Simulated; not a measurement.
## All-electron card of Ca$_{2}$AsI

```
Ca As I
1.0
     2.19850    1.26930    7.43000
    -2.19850    1.26930    7.43000
     0.00000   -2.53861    7.43000
Ca As I
2 1 1
Direct
  0.23130 0.23130 0.23130
  0.76870 0.76870 0.76870
  0.50000 0.50000 0.50000
  0.00000 0.00000 0.00000
```

Atoms are numbered in the order listed.

Conventional cell: a = 4.397 Å, b = 4.397 Å, c = 22.290 Å, α = 90.00°, β = 90.00°, γ = 120.00°. Ca (atom 1) has 3 As at 2.92 Å as nearest neighbours. Around As (atom 3) lie 6 Ca at 2.92 Å. I (atom 4) has 6 Ca at 3.41 Å as nearest neighbours.

The cell is COD entry 1538039, as deposited and not checked against the literature; nothing was relaxed.

No spin–orbit coupling, which matters for the heavy atoms here.

All numbers are computed: DFT, PBEsol, all-electron LAPW, scalar-relativistic; DFT, PBEsol, PAW with the program's default frozen-core files, scalar-relativistic; DFT, PBEsol, all-electron PAW with datasets made for the crystal, scalar-relativistic.

For LAPW: a Γ-centred 7×7×7 k mesh, Fermi–Dirac smearing of 0.03 eV, basis error target 1 meV/atom, no spin polarisation. PAW takes a cutoff of 420 eV at this cell (files made with PBE, cores remade for this functional). The crystal-made all-electron datasets (AE datasets) take a cutoff of 280 eV at this cell. The runs share mesh, smearing and spin set-up. Values come from LAPW unless marked.

No spin–orbit coupling: at heavy atoms the gradients can be off by tens of per cent for that reason.

* Pressure at this cell: -1.42 GPa
* Band gap: 1.48 eV, indirect from Γ to F (0.5, 0, 0.5)
* Stress xx, yy, zz (compression positive): -1.55, -1.55, -1.17 GPa
* Largest force: 0.046 eV/Å on Ca1
* Smallest direct gap on the path: 1.79 eV
* Löwdin charges (with 0.60 e of the cell spilling out of the atomic basis, so their sizes and signs hang on that basis): Ca1 1.52, As3 -1.81, I4 -0.62 e
* Bader charges (from the PAW run): Ca1 +1.38, As3 -1.92, I4 -0.85 e
* Field gradients Vzz (crystal-made datasets): Ca1 1.62 (η = 0.00), As3 2.48 (η = 0.00), I4 2.95 (η = 0.00) in 10²¹ V/m²
* Volume per atom: 31.10 Å³

Run times: 3 timed runs behind this (inputs of 4 atoms) needed 47 to 74 s of wall time each, on one thread of Arm Neoverse V1. Launch command: `dft run input.yaml --threads 1 --pin off --max-ram 4096MiB --backend cpu --events-out ev --progress --plain --runs-dir out`. The hosts were shared with other jobs. The program was a development build.
